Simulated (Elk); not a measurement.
# MnHg (Pm-3m): Kerr rotation and ellipticity

```
Mn Hg
1.0
     3.31500    0.00000    0.00000
     0.00000    3.31500    0.00000
     0.00000    0.00000    3.31500
Mn Hg
1 1
Direct
  0.50000 0.50000 0.50000
  0.00000 0.00000 0.00000
```

The geometry is a structure as deposited in COD, held fixed and not relaxed.

Functional, mesh and filling: LDA, 9×9×9 k mesh, Fermi–Dirac smearing of 0.1 eV. Elk is version 11.2.3 with local patches, all-electron APW+lo. Site moments are integrated in spheres about the atoms. Seed fields start moments on Mn1↑.

Spin–orbit coupling is on, with moments along z. The ground state is converged again, to looser thresholds, on a 13×13×13 mesh, where the moments are read and the optical conductivity of independent particles is summed with a Lorentzian width of 0.3 eV and a Drude term of the same width. θ + iε = −σxy/(σxx √(1 + 4πiσxx/ω)) for light along z, polarised along x, and the spin magnetisation along +z, which has the majority spins' angular momentum along −z.

```csv
ħω (eV),rotation θ (°),ellipticity ε (°),Re σxx (10¹⁵ s⁻¹),ω Im σxy (10³⁰ s⁻²)
0.50,-0.007,+0.041,5.86,+0.027
0.80,-0.026,+0.077,4.03,+0.047
1.10,-0.032,+0.091,3.44,+0.038
1.40,-0.079,+0.195,3.14,+0.056
1.70,-0.263,+0.207,3.24,+0.133
2.00,-0.484,+0.026,3.33,+0.296
2.29,-0.397,-0.182,3.56,+0.338
2.59,-0.300,-0.389,3.87,+0.451
2.89,-0.035,-0.364,4.22,+0.310
3.19,+0.056,-0.213,4.66,+0.155
3.49,-0.028,-0.136,5.32,+0.196
3.79,-0.120,-0.149,5.88,+0.395
4.09,-0.134,-0.291,6.55,+0.648
4.39,-0.012,-0.392,5.84,+0.045
4.69,+0.122,-0.356,4.46,-0.440
4.99,+0.143,-0.356,3.75,-0.440
5.29,+0.343,-0.424,3.34,-0.714
5.59,+0.658,-0.079,3.27,-0.997
5.89,+0.245,+0.307,3.32,-0.296
6.19,-0.086,+0.007,3.15,+0.130
6.49,+0.121,-0.299,3.03,-0.265
6.78,+0.368,-0.195,3.05,-0.605
```

Q: What spin and orbital moments go with this spectrum?

A: Site moments (μB): Mn1 3.67, Hg2 -0.04. Cell moment 3.80 μB. Orbital moments in the spheres (μB, signed like the spin moments): Mn1 -0.006, Hg2 +0.014.

Elk makes no search for lower states. An unnamed-code run of the same cell ends with similar spin moments, but no second code checked the orbital moments or the optical spectrum, which moves with the basis, the empty states and the mesh. Elk adds the coupling by second variation, which makes splittings of heavy p states low. These are results for the start and cell typed. The real compound can order otherwise, in a larger cell, or not at all, since semilocal functionals at zero temperature often overstate magnetism.

Time and hardware: the Elk run behind this (2 atoms in its input) took 4 min (wall time) on 2 threads of Intel Xeon 6975P-C (Granite Rapids). The command was `OMP_NUM_THREADS=2 elk`. The host was shared with other jobs, which can slow a run.
